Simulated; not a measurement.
A relaxed cell of Gd2O3 is given with its symmetry left out. It was relaxed at this level from a Materials Project cell.

Method: DFT PBE, scalar-relativistic, plane waves, PAW. Cutoff 420 eV, Γ-centred mesh, Gaussian smearing, collinear spin.

```
CELL_PARAMETERS angstrom
3.74103 0.00000 0.00000
-1.87052 3.23983 0.00000
0.00000 0.00000 5.96259
ATOMIC_POSITIONS crystal
Gd 0.66667 0.33333 0.75111
Gd 0.33333 0.66667 0.24889
O 0.00000 0.00000 0.00000
O 0.66667 0.33333 0.35472
O 0.33333 0.66667 0.64528
```

Formation energies are uncorrected and refer to the elements' standard structures at the same level (O₂ as a molecule).

**Question.** Find its symmetry and describe it.

**Answer.** P-3m1 (No. 164), the La2O3 (A sesquioxide) type. Conventional cell: a = 3.741 Å, c = 5.963 Å. Gd has 4 O at 2.25–2.36 Å and 3 O at 2.62 Å; O on a site of symmetry -3m is surrounded by 6 Gd at 2.62 Å and 6 O at 3.02 Å; O on a site of symmetry 3m is surrounded by 4 Gd at 2.25–2.36 Å, 3 O at 2.77 Å and 3 O at 3.02 Å.

**Question.** What is its formation energy per atom?

**Answer.** −3.408 eV/atom. Whether it is stable depends on the other phases of the system, which aren't compared here.

**Question.** Is it a metal?

**Answer.** No, the gap on the 6×6×4 mesh is 2.91 eV.

**Question.** Which magnetic moments does it keep?

**Answer.** 2.80 μB per atom net, the space between the atoms included; by site: Gd 6.8 (×2) μB.

The last run used collinear spin, a 6×6×4 mesh (in the run's order of axes) for its 5-atom cell and Gaussian smearing of 0.02 eV. Kohn–Sham gaps at this level usually fall short of measured ones. The 4f shell of Gd is treated without a Hubbard U, which places its levels poorly. Another magnetic order may lie lower. A later test with randomly moved atoms came back to the same energy, though modes that don't fit the test's cell weren't probed.

Wall-clock times with 5 atoms in the input, where recorded: PBE single point, 4 s; PBE cell relaxation, 28 s. They ran on one thread of AMD EPYC 9R45 (Zen 5). Launch command: `dft run input.yaml --threads 1 --pin off --max-ram 2560MiB --backend cpu --events-out ev --progress --plain --runs-dir out`. The times give a sense of scale, and aren't a controlled comparison. The hosts were shared, and the program was a development build.
